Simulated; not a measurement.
Does relaxation matter for the field gradients of Zr3N4?

Start: a structure deposited in the COD.

```cif
data_Zr3N4
_symmetry_space_group_name_H-M 'I-43d'
_symmetry_Int_Tables_number 220
_cell_length_a 6.7400
_cell_length_b 6.7400
_cell_length_c 6.7400
_cell_angle_alpha 90.000
_cell_angle_beta 90.000
_cell_angle_gamma 90.000
loop_
_atom_site_label
_atom_site_type_symbol
_atom_site_symmetry_multiplicity
_atom_site_Wyckoff_symbol
_atom_site_fract_x
_atom_site_fract_y
_atom_site_fract_z
Zr Zr 12 a 0.3750 0.0000 0.2500
N N 16 c 0.0630 0.0630 0.0630
```

One atom of each set is listed; the run and its k-mesh use a cell of 14 atoms with edges of 5.84, 5.84, 5.84 Å.

Level of theory: DFT, PBE, plane waves and PAW, scalar-relativistic, 420 eV cutoff, Γ-centred 6×6×6 k-points, Fermi–Dirac smearing 0.02 eV.

The largest force at the start is 0.32 eV/Å. Relaxing the ions at fixed cell moves them by 0.067 Å at most (atom 12, N) and 0.050 Å rms. End positions:

Zr (0.3750, 0.0000, 0.2500)
N (0.0687, 0.0687, 0.0687)

```json
{"site": "Zr", "moved (Å)": "0.000", "first shell before": "8 N at 2.19–2.49 Å", "first shell after": "8 N at 2.23–2.44 Å", "V_zz before (10²¹ V/m²)": "14.01", "η before": "0.00"}
{"site": "N", "moved (Å)": "0.067", "first shell before": "6 Zr at 2.19–2.49 Å", "first shell after": "6 Zr at 2.23–2.44 Å", "V_zz before (10²¹ V/m²)": "0.89", "η before": "0.00"}
```

Question: How do the gradients change?

Answer: 

```json
{"site": "Zr", "V_zz after": "9.98", "η after": "0.00", "change of V_zz": "-4.03"}
{"site": "N", "V_zz after": "0.57", "η after": "0.00", "change of V_zz": "-0.32"}
```

The largest change of V_zz is on Zr, from 14.01 to 9.98. In per cent, |V_zz| changes by -29 on Zr, -35 on N (all sites that start above 0.5).

Without spin–orbit coupling (the program notes it for Zr) the gradients can shift by some per cent, and by up to a factor of two, as the program warns. With a gap of 0.7 eV on this mesh, small gradients can still move by 0.1 × 10²¹ V/m² or more as the k-mesh gets denser.

Of two timed runs behind this (inputs of 14 atoms), the shorter took 9.9 s of wall time and the longer 23 s, on one thread of Intel Xeon 6975P-C (Granite Rapids). Launch command: `dft run input.yaml --threads 1 --pin off --max-ram 2560MiB --backend cpu --events-out ev --progress --plain --runs-dir out`. The hosts were shared, so the times are rough. The program was a development build.
